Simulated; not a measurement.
# K₄HgP₂: reading a single point

```yaml
crystal:
  lattice:
    - [2.84230, 4.92300, 0.00000]
    - [-2.84230, 4.92300, 0.00000]
    - [0.00000, -3.28200, 9.01388]
  atoms:
    - { symbol: K, position: [0.38910, 0.38910, 0.16730] }
    - { symbol: K, position: [0.61090, 0.61090, 0.83270] }
    - { symbol: Hg, position: [0.00000, 0.00000, 0.00000] }
    - { symbol: P, position: [0.08830, 0.08830, 0.26490] }
    - { symbol: P, position: [0.91170, 0.91170, 0.73510] }
    - { symbol: K, position: [0.20800, 0.20800, 0.62400] }
    - { symbol: K, position: [0.79200, 0.79200, 0.37600] }
```

Method: PBE, no spin polarisation; PAW, plane waves to 420 eV, 5×5×5 Γ-centred mesh, fermi-dirac occupations (width 0.1 eV), atoms fixed.

(1) Is the cell too large or too small?

(2) Metal or insulator? Give the gap.

(3) Which atom feels the largest force, and which way?

(4) Give the Bader charges.

Origin: a database entry at a rescaled volume. Caveats: an odd or shifted mesh can miss the band edges, so this level's true gap may be smaller; no spin-orbit coupling, which can shift this gap by tenths of an eV.

Answers

(1) The pressure is 0.4 GPa (compression positive), so with the atoms held at these fractions the cell is close to zero pressure.

(2) The gap on the k mesh is 1.00 eV; the mesh may miss the band edges, so the true gap of this level can be smaller.

(3) The largest is on P4 (and as large on other atoms): 0.21 eV/Å, components (0.00, 0.00, 0.21). It makes 180° with the line to a nearest neighbour, Hg3 at 2.39 Å, pointing away from it.

(4) Bader charges in e: K +0.74, Hg -0.36, P -1.29. In the mean K gives up most and P takes most.

Cost: the run behind this (7 atoms in its input) took 65 s on one thread (processor not recorded). The program was a development build.
